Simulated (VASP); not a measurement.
Here is a VASP 6.6.1 calculation.

File INCAR:

```
SYSTEM = NiSb2
PREC = Accurate
ENCUT = 520
EDIFF = 1E-7
ISMEAR = -1
SIGMA = 0.1
LREAL = .False.
LASPH = .True.
NELM = 150
ALGO = Normal
ISIF = 2
LWAVE = .False.
LCHARG = .True.
LMAXMIX = 4
LDAU = .True.
LDAUTYPE = 2
LDAUL = 2 -1
LDAUU = 2.2 0
LDAUJ = 0 0
LDAUPRINT = 1
GGA = PE
LELF = .True.
LVHAR = .True.
NBANDS = 29
```

KPOINTS

```
regular mesh
0
Gamma
  6 5 8
  0 0 0
```

The input POSCAR:

```
NiSb2
1.0
    5.1837000000      0.0000000000      0.0000000000
    0.0000000000      6.3184000000      0.0000000000
    0.0000000000      0.0000000000      3.4808000000
Ni Sb
2 4
Direct
    0.0000000000      0.0000000000      0.0000000000
    0.5000000000      0.5000000000      0.5000000000
    0.2189000000      0.3593000000      0.0000000000
    0.7811000000      0.6407000000      0.0000000000
    0.7189000000      0.1407000000      0.5000000000
    0.2811000000      0.8593000000      0.5000000000
```

Potentials or basis: VASP PAW PBE potentials, release 64 (Ni, Sb).

Run with:

```console
$ cat potpaw_PBE.64/Ni/POTCAR potpaw_PBE.64/Sb/POTCAR > POTCAR
$ mpirun -np 1 vasp_std > vasp.out
```

Problem. What does it give for the pressure?

Solution. 14.2 GPa.

Problem. Predict the largest force.

Solution. 0.898 eV/Å.

Problem. Estimate the band gap on the k mesh.

Solution. None (metal or under the smearing width).

Forces on the atoms (eV/Å):
```
Ni   0.000  0.000  0.000
Ni   0.000  0.000  0.000
Sb  -0.813 -0.383  0.000
Sb   0.813  0.383  0.000
Sb  -0.813  0.383  0.000
Sb   0.813 -0.383  0.000
```

Caveat: U without spin polarisation on a metal has little footing; the U is typed as a test and isn't derived for this compound. The run has no spin-orbit coupling, so splittings on Sb are missing.

Time and hardware: the PBE+U single point behind this (6 atoms in its input) took 2.8 min on one MPI rank of Intel Xeon Platinum 8488C (Sapphire Rapids). The host was shared with other jobs, which can slow a run.
